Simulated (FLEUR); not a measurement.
A run of FLEUR MaX-R8.1 (later development tree) is set up as follows.

The input inp.xml:

```xml
<?xml version="1.0" encoding="UTF-8" standalone="no"?>
<fleurInput fleurInputVersion="0.39">
   <comment>
      CuPt                                                                                                
   </comment>
   <calculationSetup>
      <cutoffs Kmax="5.0" Gmax="25.0" GmaxXC="25.0" numbands="0"/>
      <scfLoop itmax="60" minDistance="0.00001" maxIterBroyd="15" imix="Anderson" alpha="0.05" precondParam="0.0" spinf="2.0" sdNocoIR="T"/>
      <coreElectrons ctail="T" frcor="F" kcrel="0" coretail_lmax="0"/>
      <xcFunctional name="pbe" relativisticCorrections="F"/>
      <magnetism jspins="1"/>
      <soc l_soc="F" theta="0.0" phi="0.0" spav="F"/>
      <expertModes spex="0" secvar="F"/>
      <geometryOptimization l_f="F" forcealpha="1.0" forcemix="BFGS" epsdisp="0.00001" epsforce="0.00001"/>
      <ldaU l_linMix="F" mixParam="0.05" spinf="1.0"/>
   </calculationSetup>
   <cell>
      <bzIntegration valenceElectrons="37.0" mode="hist" fermiSmearingEnergy="0.00183747">
         <kPointListSelection listName="default-1"/>
         <!-- k-points included here -->
         <xi:include xmlns:xi="http://www.w3.org/2001/XInclude" href="kpts.xml"> </xi:include>
      </bzIntegration>
      <!-- symmetry operations included here -->
      <xi:include xmlns:xi="http://www.w3.org/2001/XInclude" href="sym.xml"> </xi:include>
      <bulkLattice scale="1.0">
         <bravaisMatrix>
            <row-1>    2.5743681748062581     1.4863121587324863     8.0208574792918323</row-1>
            <row-2>   -2.5743681748062581     1.4863121587324863     8.0208574792918323</row-2>
            <row-3>    0.0000000000000000    -2.9726243174649727     8.0208574792918323</row-3>
         </bravaisMatrix>
      </bulkLattice>
   </cell>
   <atomSpecies>
      <species name="Platinum (Pt)" element="Pt" atomicNumber="78">
         <mtSphere radius="2.36" gridPoints="787" logIncrement="0.017"/>
         <atomicCutoffs lmax="12" lnonsphr="8"/>
         <electronConfig flipSpins="F">
            <coreConfig>(1s1/2) (2s1/2) (2p1/2) (2p3/2) (3s1/2) (3p1/2) (3p3/2) (4s1/2) (3d3/2) (3d5/2) (4p1/2) (4p3/2) (4d3/2) (4d5/2) (4f5/2) (4f7/2)</coreConfig>
            <valenceConfig>(5s1/2) (5p1/2) (5p3/2) (6s1/2) (5d3/2) (5d5/2)</valenceConfig>
            <stateOccupation state="(6s1/2)" spinUp="0.500000" spinDown="0.500000"/>
            <stateOccupation state="(5d3/2)" spinUp="1.800000" spinDown="1.800000"/>
            <stateOccupation state="(5d5/2)" spinUp="2.700000" spinDown="2.700000"/>
         </electronConfig>
         <energyParameters s="6" p="6" d="5" f="5"/>
         <lo type="SCLO" l="0" n="5" eDeriv="0"/>
         <lo type="SCLO" l="1" n="5" eDeriv="0"/>
         <lo type="SCLO" l="1" n="5" eDeriv="1"/>
         <lo type="SCLO" l="2" n="5" eDeriv="2"/>
         <lo type="SCLO" l="3" n="5" eDeriv="2"/>
      </species>
      <species name="Copper (Cu)" element="Cu" atomicNumber="29">
         <mtSphere radius="2.0" gridPoints="669" logIncrement="0.018"/>
         <atomicCutoffs lmax="10" lnonsphr="8"/>
         <electronConfig flipSpins="F">
            <coreConfig>(1s1/2) (2s1/2) (2p1/2) (2p3/2)</coreConfig>
            <valenceConfig>(3s1/2) (3p1/2) (3p3/2) (4s1/2) (3d3/2) (3d5/2)</valenceConfig>
            <stateOccupation state="(4s1/2)" spinUp="0.500000" spinDown="0.500000"/>
         </electronConfig>
         <energyParameters s="4" p="4" d="3" f="4"/>
         <lo type="SCLO" l="0" n="3" eDeriv="0"/>
         <lo type="SCLO" l="1" n="3" eDeriv="0"/>
         <lo type="SCLO" l="1" n="3" eDeriv="1"/>
         <lo type="SCLO" l="2" n="3" eDeriv="2"/>
         <lo type="SCLO" l="3" n="4" eDeriv="2"/>
      </species>
   </atomSpecies>
   <atomGroups>
      <atomGroup species="Platinum (Pt)">
         <relPos label="                   1">1.000/2.000 1.000/2.000 1.000/2.000</relPos>
         <force calculate="T" relaxXYZ="TTT"/>
      </atomGroup>
      <atomGroup species="Copper (Cu)">
         <relPos label="                   2">.0000000000 .0000000000 .0000000000</relPos>
         <force calculate="T" relaxXYZ="TTT"/>
      </atomGroup>
   </atomGroups>
   <output dos="F" band="F" slice="F">
      <checks vchk="F" cdinf="F"/>
      <bandDOS minEnergy="-.5*Htr" maxEnergy="0.5*Htr" sigma="0.015" storeEVData="T"/>
      <vacuumDOS vacdos="F" integ="F" star="F" nstars="0" locx1="0.0" locy1="0.0" locx2="0.0" locy2="0.0" nstm="0" tworkf="0.0"/>
      <unfoldingBand unfoldBand="F" supercellX="1" supercellY="1" supercellZ="1"/>
      <plotting iplot="0" polar="F">
         <plot TwoD="T" vec1="  1.0  0.0  0.0" vec2="  0.0  1.0  0.0" vec3="  0.0  0.0  1.0" zero="  0.0  0.0  0.0" file="plot"/>
      </plotting>
      <chargeDensitySlicing numkpt="0" minEigenval="0.0" maxEigenval="0.0" nnne="0" pallst="F"/>
      <specialOutput eonly="F"/>
      <moessbauerParams electricFieldGradient="T" isomerShift="T" coreHyperfine="T" valenceHyperfine="T"/>
      <magneticCircularDichroism mcd="F" energyLo="-10.0" energyUp="0.0"/>
   </output>
  <!-- We include the file relax.xml here to enable relaxations (see documentation) -->
  <xi:include xmlns:xi="http://www.w3.org/2001/XInclude" href="relax.xml"> <xi:fallback/> </xi:include>
</fleurInput>
```

The input crystal.txt:

```
CuPt
&input cartesian=F /
1.3622969706  0.7865225227  4.2444549900
-1.3622969706  0.7865225227  4.2444549900
0.0000000000  -1.5730450454  4.2444549900
1.8897261246
1.0 1.0 1.0

2
78 0.5000000000  0.5000000000  0.5000000000
29 0.0000000000  0.0000000000  0.0000000000

&kpt div1=11 div2=11 div3=11 gamma=T /
```

Potentials or basis: all-electron, FLAPW.

Run with:

```console
$ inpgen -f crystal.txt -profile precise
$ # inp.xml edited to the form shown
$ fleur_MPI
```

Q: Predict the band gap on the k mesh.

A: None (metal or under the smearing width).

Core levels (eV from the Fermi level):
```tsv
atom	levels
1 Pt	1s1/2 -78312.2, 2s1/2 -13744.0, 2p1/2 -13170.6, 2p3/2 -11441.4, 3s1/2 -3225.7, 3p1/2 -2968.8, 3p3/2 -2588.6, 4s1/2 -690.7, 3d3/2 -2161.8, 3d5/2 -2079.9, 4p1/2 -581.8, 4p3/2 -491.2, 4d3/2 -313.1, 4d5/2 -296.2, 4f5/2 -68.7, 4f7/2 -65.2
2 Cu	1s1/2 -8846.3, 2s1/2 -1059.7, 2p1/2 -928.0, 2p3/2 -907.5
```

The run has no spin-orbit coupling, so splittings on Pt are missing.

Cost: the PBE single point behind this (2 atoms in its input) took 10 min (wall time) on one thread of Intel Xeon at 2.5 GHz (Skylake/Cascade Lake). The command was `inpgen -f crystal.txt -profile precise; fleur_MPI`. The host was shared with other jobs.
